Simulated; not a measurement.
Crystal: InTe.

```xyz
2
Lattice="3.8824 0.0000 0.0000 0.0000 3.8824 0.0000 0.0000 0.0000 3.8824" Properties=species:S:1:pos:R:3 pbc="T T T"
Te    1.9412    1.9412    1.9412
In    0.0000    0.0000    0.0000
```

The cell comes from a database or a generator and needn't be the stable form of this composition.

| Property | Result |
| --- | --- |
| Program | unnamed code |
| Task | relaxation of cell and atoms |
| Functional | HSE03 |
| Potentials or basis | built-in PAW |
| Cutoff | 420 eV (not typed: the program's choice for these potentials) |
| k mesh | 4 × 4 × 4 |
| Occupations | fermi-dirac, width 0.05 eV |
| Spin | no spin polarisation |

At the start: volume 29.26 Å³/atom.

Problem. How do energy, volume and symmetry change on relaxing?

Solution. It ends after 4 steps and the volume is 28.48 Å³/atom (-2.7 %); space group Pm-3m (No. 221, to 0.05 Å).

Step by step:
```tsv
step	energy change (eV)	largest force (eV/Å)	volume (Å³)
1	0.0000	0.0000	58.52
2	-0.0040	0.0000	57.38
3	-0.0044	0.0000	56.96
4	-0.0040	0.0000	56.96
```

Final structure:
```xyz
2
Lattice="3.8476 0.0000 0.0000 0.0000 3.8476 0.0000 0.0000 0.0000 3.8476" Properties=species:S:1:pos:R:3 pbc="T T T"
Te    1.9238    1.9238    1.9238
In    0.0000    0.0000    0.0000
```

Caveat: the k mesh is coarse (spacing up to 0.40 Å⁻¹), so the values aren't converged, least of all with exact exchange; the plane-wave basis is chosen anew once the cell has moved, so the energies of steps on either side of that aren't comparable; the PAW data sets come from PBE, with cores solved anew for the run's functional, which leaves a small shift of forces and pressure.

Timing: the HSE03 cell relaxation behind this (2 atoms in its input) took 55 s (wall time) on one NVIDIA H100 GPU, with 2 threads of AMD EPYC 7R13 (Zen 3). The host was shared, so the time is rough. The program was a development build.
